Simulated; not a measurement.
# LaP: single point with PBE

The system is LaP.

```
La P
1.0
     0.00000    3.01250    3.01250
     3.01250    0.00000    3.01250
     3.01250    3.01250    0.00000
La P
1 1
Direct
  0.00000 0.00000 0.00000
  0.50000 0.50000 0.50000
```

| Quantity | Value |
| --- | --- |
| Program | unnamed code |
| Task | single point |
| Functional | PBE |
| Potentials or basis | built-in PAW |
| Cutoff | 420 eV (not typed: the program's choice for these potentials) |
| k mesh | 8 × 8 × 8 |
| Occupations | gaussian, width 0.024 eV |
| Spin | no spin polarisation |

The pressure is 1.1 GPa.

Levels at points of the mesh, in eV from the Fermi level:
| k point | band 6 | band 7 | band 8 | band 9 | band 10 | band 11 |
| --- | --- | --- | --- | --- | --- | --- |
| (0.00, 0.00, 0.00) | 0.08 | 0.08 | 0.08 | 1.79 | 1.79 | 1.79 |
| (0.00, 0.00, -0.50) | -3.05 | -1.67 | -1.67 | 2.47 | 2.75 | 2.75 |
| (0.00, -0.50, -0.50) | -0.89 | -0.12 | -0.12 | -0.08 | 2.89 | 2.92 |

Run time: 1.1 s on 2 threads of Intel(R) Xeon(R) Platinum 8259CL CPU @ 2.50GHz (Skylake/Cascade Lake) (shared host), peak memory 0.39 GiB.

Spin-orbit coupling is left out, which matters for the levels of La.
